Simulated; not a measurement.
**Does this entry for AlHO₂ lie near equilibrium?**

The cell is an entry of the Crystallography Open Database (COD), taken as it stands.

```cif
data_structure
_symmetry_space_group_name_H-M 'P 1'
_symmetry_Int_Tables_number 1
_cell_length_a 9.3360
_cell_length_b 2.8180
_cell_length_c 4.3280
_cell_angle_alpha 90.000
_cell_angle_beta 90.000
_cell_angle_gamma 90.000
_cell_volume 113.86
loop_
_atom_site_label
_atom_site_type_symbol
_atom_site_fract_x
_atom_site_fract_y
_atom_site_fract_z
_atom_site_occupancy
Al1 Al 0.85680 0.25000 0.04520 1
Al2 Al 0.14320 0.75000 0.95480 1
Al3 Al 0.64320 0.75000 0.54520 1
Al4 Al 0.35680 0.25000 0.45480 1
H5 H 0.11000 0.25000 0.38000 1
H6 H 0.89000 0.75000 0.62000 1
H7 H 0.39000 0.75000 0.88000 1
H8 H 0.61000 0.25000 0.12000 1
O9 O 0.19800 0.25000 0.70800 1
O10 O 0.80200 0.75000 0.29200 1
O11 O 0.30200 0.75000 0.20800 1
O12 O 0.69800 0.25000 0.79200 1
O13 O 0.05400 0.25000 0.20080 1
O14 O 0.94600 0.75000 0.79920 1
O15 O 0.44600 0.75000 0.70080 1
O16 O 0.55400 0.25000 0.29920 1
```

Atom numbers follow the list; atoms alike are taken as one site, whose name carries the number of the first.

The numbers come from a DFT calculation (PBE, plane waves and PAW, scalar-relativistic, 420 eV cutoff, Γ-centred 3×7×5 k-points, Fermi–Dirac smearing 0.02 eV).

**Question.** Do the atoms and the cell lie near the calculated equilibrium?

**Answer.** No. The largest force is 3.4 eV/Å, on atom 5 (H: 1 O at 0.94 Å; also 1 O at 1.64 Å), and the pressure is 18.8 GPa, with principal stresses up to 27 GPa in size. Such values can come from a cell under pressure, imprecise or misplaced coordinates, missing atoms or a wrong setting of the space group; the run alone doesn't tell which, and gradients calculated on this entry can't be taken for those of the compound at ambient conditions.

Time and hardware: the run behind this (16 atoms in its input) took 12 s of wall time on one thread of Arm Neoverse V1. Launch command: `dft run input.yaml --threads 1 --pin off --max-ram 2560MiB --backend cpu --events-out ev --progress --plain --runs-dir out`. The host was shared with other jobs. The program was a development build.
